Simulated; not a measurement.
The system is Ta2Se.

```
Ta Se
1.0
     3.37500    0.00000    0.00000
     0.00000    3.37500    0.00000
     0.00000    0.00000    9.83200
Ta Se
4 2
Cartesian
  0.0000 1.6875 9.0690
  1.6875 0.0000 0.7630
  0.0000 1.6875 2.4059
  1.6875 0.0000 7.4261
  0.0000 1.6875 6.2286
  1.6875 0.0000 3.6034
```

| Item | Value |
| --- | --- |
| Program | unnamed code |
| Task | single point |
| Functional | PBEsol |
| Potentials or basis | all-electron LAPW, scalar-relativistic |
| Cutoff | 274 eV (chosen from the basis error) |
| Basis error allowed | 0.001 eV/atom |
| k mesh | 8 × 8 × 3 |
| Occupations | fermi-dirac, width 0.05 eV |
| Spin | no spin polarisation |

On this cell: pressure -2.9 GPa; largest force 0.171 eV/Å; band gap on the k mesh none (metal or under the smearing width).

The same run follows on a disturbed copy (atoms moved at random, drawn with an rms of 0.05 Å):

```
Ta Se
1.0
     3.37500    0.00000    0.00000
     0.00000    3.37500    0.00000
     0.00000    0.00000    9.83200
Ta Se
4 2
Direct
  0.01131 0.50496 0.92141
  0.50422 0.00030 0.07730
  0.99011 0.50114 0.24311
  0.49263 0.00820 0.75870
  0.00789 0.48307 0.63635
  0.49440 0.98971 0.37074
```

**Question.** What does the disturbed cell give?

**Answer.** The energy (extrapolated to zero smearing) moves by +9.3 meV/atom; pressure -2.4 GPa; largest force 0.630 eV/Å; band gap on the k mesh none (metal or under the smearing width).

Forces in eV/Å, atoms in the order of the input:
```
Ta  -0.290 -0.157  0.537
Ta   0.027  0.047  0.019
Ta   0.106 -0.126  0.136
Ta   0.400 -0.437 -0.130
Se  -0.250  0.507 -0.031
Se   0.006  0.166 -0.531
```

Stress tensor (GPa, compression positive):
```
-2.64 -0.27  0.46
-0.27 -2.69 -0.36
 0.46 -0.36 -1.74
```

Time and hardware: of two timed runs behind this (PBEsol single point; inputs of 6 atoms), the shorter took 80 s of wall time and the longer 8.6 min, on 4 threads of Arm Neoverse N1. Launch command: `dft run input.yaml --threads 4 --pin off --max-ram 12288MiB --backend cpu --events-out ev --progress --plain --runs-dir out`. The hosts were shared, so the times are rough. The program was a development build.
